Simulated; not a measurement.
# CsCdBr3: further runs on the relaxed cell

One table from this session's results is given with a row withheld; the runs are named, their logs left out.

The COD entry's cell or inner coordinates are ideal or old and differ from later refinements, so a difference from it is no clean test against experiment.

Method: DFT PBE, scalar-relativistic, plane waves, PAW.

**The system as given**

It takes space group P6_3/mmc (No. 194, hexagonal). The conventional cell has a = 7.900 Å, b = 7.900 Å, c = 6.913 Å, α = 90.00°, β = 90.00°, γ = 120.00°. Cs (site symmetry -6m2) is surrounded by 12 Br at 3.95 to 4.17 Å. Around Cd (site symmetry -3m) lie 6 Br at 2.82 Å. Br (site symmetry mm2) is surrounded by 2 Cd at 2.82 Å and 2 Cs at 3.95 Å.

As a file:

```xyz
10
Lattice="7.9004 0.0000 0.0000 -3.9502 6.8420 0.0000 0.0000 0.0000 6.9131" Properties=species:S:1:pos:R:3 pbc="T T T"
Cs    3.9502    2.2807    1.7283
Cs    0.0000    4.5613    5.1848
Cd    0.0000    0.0000    0.0000
Cd    0.0000    0.0000    3.4565
Br   -2.0247    5.7303    1.7283
Br    1.9256    1.1117    5.1848
Br    0.0000    2.2235    1.7283
Br    5.9749    1.1117    5.1848
Br    2.0247    5.7303    1.7283
Br    3.9502    4.6185    5.1848
```

It is the result of an earlier relaxation at this level (volume 37.37 Å³/atom; gap on the mesh: 2.92 eV).

Set-up of the first run:

File input.yaml:

```yaml
crystal:
  lattice:
    - [7.9004391331, 0.0, 0.0]
    - [-3.9502195666, 6.8419809903, 0.0]
    - [0.0, 0.0, 6.9130814804]
  atoms:
    - { symbol: Cs, position: [0.6666666667, 0.3333333333, 0.25] }
    - { symbol: Cs, position: [0.3333333333, 0.6666666667, 0.75] }
    - { symbol: Cd, position: [0.0, 0.0, 0.0] }
    - { symbol: Cd, position: [0.0, 0.0, 0.5] }
    - { symbol: Br, position: [0.1624859107, 0.8375140893, 0.25] }
    - { symbol: Br, position: [0.3249718214, 0.1624859107, 0.75] }
    - { symbol: Br, position: [0.1624859107, 0.3249718214, 0.25] }
    - { symbol: Br, position: [0.8375140893, 0.1624859107, 0.75] }
    - { symbol: Br, position: [0.6750281786, 0.8375140893, 0.25] }
    - { symbol: Br, position: [0.8375140893, 0.6750281786, 0.75] }
basis:
  ecutwfc: 420
kpoints:
  mp_grid: { grid: [6, 6, 4] }
hamiltonian:
  xc: pbesol
scf:
  occupations: { method: gaussian, width: 0.02 }
output:
  forces: true
  stress: true
  eigenvalues: true
relax:
  adjacent_minimum: "off"
  f_tol: 0.005
  max_steps: 50
  cell: { stress_tol: 0.05 }
```

Command:

```console
dft run input.yaml --threads 4 --pin off --max-ram 10240MiB --backend cpu --events-out ev --progress --plain --runs-dir out
```

Among the steps run: Relaxing with PBEsol; Relaxing with PBE+D3(BJ); The cell under LDA.

One table of the session follows, with a row left open; its other results are not shown here.

It belongs to the step «Relaxed cells side by side». 

| functional | a (Å) | b (Å) | c (Å) | volume (Å³/atom) | gap on the mesh (eV) |
| --- | --- | --- | --- | --- | --- |
| PBE | 7.900 | 7.900 | 6.913 | 37.37 | 2.92 |
| PBEsol | ? | ? | ? | ? | ? |
| PBE+D3(BJ) | 7.692 | 7.692 | 6.742 | 34.54 | 2.89 |
| LDA | 7.423 | 7.423 | 6.525 | 31.14 | 2.70 |

**Question.** Estimate the row for PBEsol.

**Answer.** a (Å): 7.621; b (Å): 7.621; c (Å): 6.700; volume (Å³/atom): 33.70; gap on the mesh (eV): 2.85. In the column «a (Å)» it lies between LDA (7.423) and PBE+D3(BJ) (7.692).

Wall time of the runs with 10 atoms in the input, where recorded: PBE cell relaxation, 55 s; PBEsol cell relaxation, 59 s; LDA cell relaxation, 68 s; PBE+D3(BJ) cell relaxation, 70 s. They ran on 4 threads of Intel Xeon Platinum 8259CL (Skylake/Cascade Lake). This isn't a like-for-like benchmark. The hosts were shared, so the times are rough. The program was a development build.
